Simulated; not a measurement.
InP: the effect of functional

InP:

```
CELL_PARAMETERS angstrom
4.11178 0.00000 0.00000
-2.05589 3.56090 0.00000
0.00000 0.00000 6.74755
ATOMIC_POSITIONS crystal
In 0.33333 0.66667 0.00020
In 0.66667 0.33333 0.50020
P 0.33333 0.66667 0.37480
P 0.66667 0.33333 0.87480
```

Measurements of this composition are mostly on another form, of space group No. 216.

The cell isn't the ideal one: volume scaled by 0.96.

Alike in all runs:

| Item | Value |
| --- | --- |
| Program | unnamed code |
| Task | single point |
| Potentials or basis | all-electron LAPW, scalar-relativistic |
| Basis error allowed | 0.002 eV/atom |
| k mesh | 7 × 7 × 4 |
| Occupations | fermi-dirac, width 0.05 eV |
| Spin | no spin polarisation |

| functional | cutoff | gap on the mesh (eV) | pressure (GPa) |
| --- | --- | --- | --- |
| LDA | 229 eV (chosen from the basis error) | 0.65 | 0.0 |
| PBEsol | 228 eV (chosen from the basis error) | 0.78 | 1.9 |
| r2SCAN | 228 eV (chosen from the basis error) | ? | ? |

What does the run with functional r2SCAN give?

gap on the mesh 1.35 eV; pressure 3.2 GPa.

Caveats: spin-orbit coupling is left out, which moves the levels of the heavy elements; an odd mesh through Γ misses points on the zone boundary, where band edges often lie (some runs).

Runs at the PBE level aren't shown here.

Wall time of the runs with 4 atoms in the input: LDA single point, 20 s; PBEsol single point, 22 s; r2SCAN single point, 23 s. They ran on 2 threads of Arm Neoverse V1. Launch command: `dft run input.yaml --threads 2 --pin off --max-ram 6144MiB --backend cpu --events-out ev --progress --plain --runs-dir out`. This isn't a like-for-like benchmark. The hosts were shared, so the times are rough. The program was a development build.
